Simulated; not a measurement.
Input and command of a calculation (plane waves; scalar-relativistic PAW potentials unless the input names others):

```yaml
crystal:
  lattice:
    - [4.1879909325, 0.0, 0.0]
    - [0.0, 4.1879909325, 0.0]
    - [0.0, 0.0, 7.618567524]
  atoms:
    - { symbol: Pb, position: [0.0, 0.5011753248, 0.1947162382] }
    - { symbol: Pb, position: [0.5, 0.0011753248, 0.8052837618] }
    - { symbol: Br, position: [0.0, 0.5054682211, 0.6463639189] }
    - { symbol: Br, position: [0.5, 0.0054682211, 0.3536360811] }
    - { symbol: F, position: [0.5, 0.4641833035, 0.0] }
    - { symbol: F, position: [0.0, -0.0358166965, 0.0] }
basis:
  ecutwfc: "80 eV"
kpoints:
  mp_grid: { grid: [6, 6, 4] }
hamiltonian:
  xc: pbe
  dispersion: d3bj
scf:
  occupations: { method: gaussian, width: 0.05 }
  max_iter: 50
output:
  forces: true
  eigenvalues: true
  stress: true
```

```bash
dft run input.yaml --threads 2 --pin off --max-ram 5120MiB --backend cpu --events-out ev --progress --plain --runs-dir out
```

Abridged log:
```
Pseudopotentials: kind: paw
Pseudopotential: Pb, paw, valence charge 14, recommended cutoff 420 eV (normal)
Pseudopotential: Br, paw, valence charge 7, recommended cutoff 420 eV (normal)
Pseudopotential: F, paw, valence charge 7, recommended cutoff 420 eV (normal)
Functional definition: PBE
Crystal: 6 atoms, lattice volume = 133.624 Å³
Basis set: ecut = 80 eV, 215 PW (Γ), exchange–correlation on 30×30×48 points (8 copies of the dense FFT grid, shifted against one another)
Bands: 34, of which v1, the nominal top of the filled ones, is band 28 counted from 1 (27 counted from 0)
Symmetry: 4 space group operations
Space group: Pmn21 (ITA 31), of the structure as read, at distance tolerance 5.1e-5 Å
k-points: 48 of 144 (time reversal used)
Initial density: superposition of atomic densities (neutral atoms: chi_scale 0, normalization atom), corrected by the library's trained network
Initial wavefunctions: pseudopotential atomic-orbital guess
Functional: x = pbe(κ = 0.804, μ = 0.21951497), c = pbe(β = 0.06672455)
SCF iter   1: F=—  HF=-30505.253076 eV  |F-HF|=—  |Δ(HF+E_count)|=         —  Δρ=7.71e-1  dr2=7.41e2  ethr=1.77e-3  ⟨swp⟩=7.4  Hψ=8528  notcnv=0
SCF iter   2: F=—  HF=-30186.205315 eV  |F-HF|=—  |Δ(HF+E_count)|=    3.19e2  Δρ=2.32e-1  dr2=1.70e2  ethr=1.77e-3  ⟨swp⟩=8.9  Hψ=9900  notcnv=0  defer=60
SCF iter   3: F=—  HF=-30189.909046 eV  |F-HF|=—  |Δ(HF+E_count)|=    3.70e0  Δρ=1.34e-1  dr2=6.54e1  ethr=1.77e-3  ⟨swp⟩=13.0  Hψ=11251  notcnv=0  defer=75
SCF iter   4: F=—  HF=-30170.816466 eV  |F-HF|=—  |Δ(HF+E_count)|=    1.91e1  Δρ=7.88e-2  dr2=2.20e1  ethr=1.77e-3  ⟨swp⟩=7.5  Hψ=4792  notcnv=0  defer=72
SCF iter   5: F=—  HF=-30163.507883 eV  |F-HF|=—  |Δ(HF+E_count)|=    7.31e0  Δρ=3.18e-2  dr2=7.06e0  ethr=1.77e-3  ⟨swp⟩=4.9  Hψ=3908  notcnv=0  defer=48
automatic band count: iteration 5 solves 33 bands in place of 34: the levels show a gap, and the empty bands left out lie too high to hold charge; the band table lists the bands solved (type scf.n_extra_bands for more)
SCF iter   6: F=—  HF=-30161.602785 eV  |F-HF|=—  |Δ(HF+E_count)|=    1.91e0  Δρ=1.04e-2  dr2=2.83e-1  ethr=1.77e-3  ⟨swp⟩=3.9  Hψ=3728  notcnv=0
automatic band count: iteration 6 solves 32 bands in place of 33: the levels show a gap, and the empty bands left out lie too high to hold charge; the band table lists the bands solved (type scf.n_extra_bands for more)
SCF iter   7: F=—  HF=-30161.508704 eV  |F-HF|=—  |Δ(HF+E_count)|=   9.41e-2  Δρ=2.25e-3  dr2=2.15e-2  ethr=5.06e-4  ⟨swp⟩=2.8  Hψ=3458  notcnv=0  defer=1
SCF iter   8: F=—  HF=-30161.503636 eV  |F-HF|=—  |Δ(HF+E_count)|=   5.07e-3  Δρ=4.63e-4  dr2=3.25e-4  ethr=3.83e-5  ⟨swp⟩=3.0  Hψ=2907  notcnv=0  defer=1
SCF iter   9: F=—  HF=-30161.503818 eV  |F-HF|=—  |Δ(HF+E_count)|=   1.82e-4  Δρ=2.92e-4  dr2=3.63e-4  ethr=5.80e-7  ⟨swp⟩=2.1  Hψ=2822  notcnv=0
SCF iter  10: F=—  HF=-30161.503724 eV  |F-HF|=—  |Δ(HF+E_count)|=   9.37e-5  Δρ=3.18e-5  dr2=4.45e-6  ethr=5.80e-7  ⟨swp⟩=2.4  Hψ=2228  notcnv=0
SCF iter  11: F=—  HF=-30161.569698 eV  |F-HF|=—  |Δ(HF+E_count)|=   6.60e-2  Δρ=1.59e-4  dr2=5.05e-5  ethr=7.95e-9  ⟨swp⟩=3.7  Hψ=3554  notcnv=0
SCF iter  12: F=—  HF=-30161.569696 eV  |F-HF|=—  |Δ(HF+E_count)|=   2.35e-6  Δρ=1.48e-4  dr2=4.16e-5  ethr=7.95e-9  ⟨swp⟩=1.0  Hψ=1537  notcnv=0
SCF iter  13: F=—  HF=-30161.569692 eV  |F-HF|=—  |Δ(HF+E_count)|=   3.95e-6  Δρ=1.15e-4  dr2=2.49e-5  ethr=7.95e-9  ⟨swp⟩=2.1  Hψ=2065  notcnv=0
SCF iter  14: F=—  HF=-30161.569686 eV  |F-HF|=—  |Δ(HF+E_count)|=   5.45e-6  Δρ=2.55e-5  dr2=1.24e-6  ethr=7.95e-9  ⟨swp⟩=2.4  Hψ=2577  notcnv=0
SCF iter  15: F=—  HF=-30161.569686 eV  |F-HF|=—  |Δ(HF+E_count)|=   2.13e-7  Δρ=1.24e-5  dr2=2.87e-7  ethr=2.22e-9  ⟨swp⟩=1.4  Hψ=1596  notcnv=0
SCF iter  16: F=-30161.569686 eV  HF=-30161.569686 eV  |F-HF|=1.15e-8  |Δ(HF+E_count)|=   6.15e-8  Δρ=3.14e-6  dr2=1.85e-8  ethr=1.79e-10  ⟨swp⟩=7.6  Hψ=6389  notcnv=0
SCF 1 converged in 16 iterations: F = -30161.569686 eV  dr2 = 1.85e-8
SCF converged after 16 iterations
Free energy (F): -30161.569686 eV
Harris-Foulkes:  -30161.569686 eV  (|F-HF|=1.15e-8)
Internal energy: -30161.569686 eV  (E = F + TS)
E sigma→0 (E₀):  -30161.569686 eV
Fermi energy:    9.125539 eV
  E_disp       = -1.450426  (pairwise vdW)
--- Forces (eV/Å), atoms counted from 1 ---
  atom   1  Pb     0.00000000     3.75866603    -9.38274321
  atom   2  Pb     0.00000000     3.75866603     9.38274321
  atom   3  Br     0.00000000    -0.43705457    -0.15232137
  atom   4  Br     0.00000000    -0.43705457     0.15232137
  atom   5  F      0.00000000    -3.31208024    -0.30763595
  atom   6  F      0.00000000    -3.31208024     0.30763595
--- Stress (GPa, compression-positive) ---
      -38.990815       0.000000       0.000000
        0.000000     -37.117657       0.000000
        0.000000       0.000000     -35.528219
  P = ⅓ Tr σ = -37.2122 GPa (-372.122 kbar)
```

Task: What is wrong with this input?

Result: The fault is a cutoff far too low (basis.ecutwfc: 420 → "80 eV", the first being the value of the sound run). Setting it back cures it. The log, from which this was withheld above, says: «Warning: basis.ecutwfc = 80 eV is below the records' recommended 420 eV, and the density's cutoff is lower with it unless basis.ecutrho_ratio is high enough to keep the records' density cutoff: compare with a run at a higher cutoff» The run converged all the same, with an energy at zero smearing 140.0 eV/atom above the reference's, pressure -37.21 GPa, largest force 10.108 eV/Å, gap on the mesh 1.17 eV, so convergence alone doesn't show that an input is right. A reference run from the same start on usual settings converged with pressure 0.28 GPa, largest force 0.253 eV/Å, gap on the mesh 2.63 eV.

The run took 5.3 s on 2 threads of Arm Neoverse N1, with other jobs on the host, peak memory 0.27 GiB.